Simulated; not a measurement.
**PtSeS (P3m1) under strain**

A 3-atom cell of PtSeS (P3m1) from a materials database, relaxed with r2SCAN+rVV10 in a PAW code. It is trigonal, P3m1 (No. 156); conventional cell a = 3.642 Å, c = 5.172 Å, 19.80 Å³ an atom. Pt has 3 S at 2.42 Å and 3 Se at 2.49 Å; Se has 3 Pt at 2.49 Å; S has 3 Pt at 2.42 Å.

The axes x, y and z are those of this cell:
```yaml
crystal:
  lattice:
    - [3.64192, 0.00000, 0.00000]
    - [-1.82096, 3.15399, 0.00000]
    - [0.00000, 0.00000, 5.17210]
  atoms:
    - { symbol: Pt, position: [0.33333, 0.66667, 0.00794] }
    - { symbol: Se, position: [0.00000, 0.00000, 0.75170] }
    - { symbol: S, position: [0.66667, 0.33333, 0.24036] }
```

Unstrained: With HSE06 the valence top lies at Γ and the conduction bottom at k = (0, 0.284, 0.296), 0.534 eV higher; the smallest vertical gap, at k = (0, 0.284, 0.296), is 1.224 eV. Meshes: HSE06 6×6×4. Strains are changes of length per length, and xy shears are angles. After each strain the atoms were relaxed again with r2SCAN+rVV10 within the symmetry that the strain leaves, so tilts or polar shifts that break it weren't tested; points keep the names that they have in the unstrained zone. No spin polarisation and no zero-point or thermal motion.

Changes of the least gap in eV (an overlap counts as a negative gap):

| strain | volume change (%) | space group | HSE06 |
| --- | --- | --- | --- |
| uniaxial -1.35 % along z | -1.4 | P3m1 | -0.113 |
| isotropic +3.83 % on every length | +11.9 | P3m1 | +0.259 |
| epitaxial -2.59 % in the xy plane, free normal strain +6.33 % | +0.9 | P3m1 | +0.572 |
| xy shear, engineering strain (angle) -2.91 % | 0.0 | P1 | -0.051 |

Uniaxial -1.35 % along z, other directions held. HSE06: the gap goes from 0.534 to 0.421 eV (-0.113 eV); the edges go from Γ → (0, 0.284, 0.296) to Γ → (0, 0.288, 0.293); with HSE06 the top three valence levels at Γ, grouped 1+2 from the top over 1296 meV, become 1+2 over 1403 meV.

Isotropic +3.83 % on every length. HSE06: the gap goes from 0.534 to 0.793 eV (+0.259 eV); the edges go from Γ → (0, 0.284, 0.296) to (0, 0.143, 0.081) → (0, 0.284, 0.289); with HSE06 the top three valence levels at Γ, grouped 1+2 from the top over 1296 meV, become 1+2 over 1102 meV.

Epitaxial -2.59 % in the xy plane, free normal strain +6.33 %. HSE06: the gap goes from 0.534 to 1.106 eV (+0.572 eV); the edges go from Γ → (0, 0.284, 0.296) to Γ → (0, 0.271, 0.318); with HSE06 the top three valence levels at Γ, grouped 1+2 from the top over 1296 meV, become 1+2 over 670 meV.

Xy shear, engineering strain (angle) -2.91 %. HSE06: the gap goes from 0.534 to 0.483 eV (-0.051 eV); the edges go from Γ → (0, 0.284, 0.296) to Γ → (0.284, -0.286, 0.296); with HSE06 the top three valence levels at Γ, grouped 1+2 from the top over 1296 meV, become 1+1+1 over 1419 meV.

Spin-orbit coupling is left out, which matters wherever the heavy atoms make up the band edges.

Where an edge lies off the special points, it is a point of the mesh or the k point where a search put PBE's edge or least direct gap, reused for the other functionals, whose own edges may lie a little apart.

Coordinates of k points refer to the reciprocal vectors of the primitive cell of the runs.

The meshes of the hybrids are coarse, so their gaps aren't converged to the digits shown.

The splittings at Γ are without spin-orbit coupling, which regroups them where it is of like size or larger.

Run times: 5 timed runs behind this (HSE06 single point; inputs of 3 atoms) took 1.8 to 2.7 min of wall time each (median 1.8 min), on 4 threads of Intel Xeon at 2.7 GHz. Launch command: `dft run input.yaml --threads 4 --pin off --max-ram 4608MiB --backend cpu --events-out ev --progress --plain --runs-dir out`. The hosts were shared, so the times are rough. The program was a development build.
